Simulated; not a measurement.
**AlGaN₂: checking dH/dP = V**

Computed with an electronic-structure code, DFT PBE, scalar-relativistic, plane waves, PAW. Settings: 420 eV cutoff, 12×12×6 k-mesh, Gaussian smearing of 0.02 eV, no spin polarisation.

The relaxed crystal:

```
Al Ga N
1.0
     3.17222    0.00000    0.00000
    -1.58611    2.74722    0.00000
     0.00000    0.00000    5.14278
Al Ga N
1 1 2
Direct
  0.00000 0.00000 0.99930
  0.66667 0.33333 0.49727
  0.66667 0.33333 0.11166
  0.00000 0.00000 0.62817
```

Cell and atoms were relaxed at each target pressure within the start's symmetry (P3m1), at zero temperature; other phases can be more stable under pressure. H = E + PV with P the target; E is the free energy at the smearing used, whose derivative the pressure is, per atom and counted from zero pressure.

| P (GPa) | V (Å³/atom) | E − E0 (meV) | H − H0 (meV) |
| --- | --- | --- | --- |
| 0 | 11.205 | 0.0 | 0.0 |
| 3 | 11.029 | 1.6 | 208.1 |
| 8 | 10.760 | 10.8 | 548.1 |
| 15 | 10.440 | 33.7 | 1011.2 |
| 30 | 9.877 | 111.7 | 1961.1 |
| 60 | 9.065 | 334.9 | 3729.6 |

Thermodynamics gives dH/dP = V along a relaxed path. Integrate V over P by the trapezoid rule and compare with the computed enthalpies.

With 1 eV/Å³ = 160.22 GPa, each step adds the mean volume times ΔP / 160.22:
| P (GPa) | ∫V dP (meV) | H − H0 (meV) | difference (meV) |
| --- | --- | --- | --- |
| 3 | 208.2 | 208.1 | 0.0 |
| 8 | 548.1 | 548.1 | 0.0 |
| 15 | 1011.3 | 1011.2 | 0.1 |
| 30 | 1962.3 | 1961.1 | 1.2 |
| 60 | 3735.7 | 3729.6 | 6.1 |

V(P) curves upward, so the trapezoid rule runs high; integrating a smooth curve through the same points puts that excess at about 6.4 meV at 60 GPa, against the 6.1 meV found.

At 60 GPa, how much of the enthalpy change is stored energy and how much is the PV term?

E rises by 335 meV/atom and PV is 60 × 9.065 / 160.22 = 3395 meV/atom, so PV makes 91 % of ΔH. So between rival structures at high pressure a small difference in volume can outweigh the difference in energy: 1 % of this volume is worth 33.9 meV/atom at this pressure.

What bulk modulus do the lowest pressures give?

From the pressures that the runs reached, -3.03 GPa (11.399 Å³) and 3.00 GPa (11.029 Å³), B = −ΔP/Δln V = 6.03 / 0.0330 = 183 GPa, a mean over that range.

The gap is 2.564 eV at -3.03 GPa and 2.801 eV at 3.00 GPa. What pressure coefficient and volume deformation potential follow?

dE_g/dP = 39.2 meV/GPa, and a_V = dE_g/d ln V = −B dE_g/dP = -7.17 eV. A gap that opens under pressure, with a_V of several eV below zero, is what an s-like antibonding conduction edge gives, since compression pushes it up. If the edges move to other points of the zone within the range, this is a mean of two slopes. Gaps are Kohn–Sham gaps over the whole zone.

Cost: 13 of the runs behind this (inputs of 4 atoms) needed 9.6 to 45 s of wall time each (median 23 s), on one thread of Arm Neoverse V2 or Intel Xeon Platinum 8375C (Ice Lake). Of these: PBE cell relaxation, 36 s. Launch command: `dft run input.yaml --threads 1 --pin off --max-ram 2560MiB --backend cpu --events-out ev --progress --plain --runs-dir out`. The hosts were shared, so the times are rough. The program was a development build.
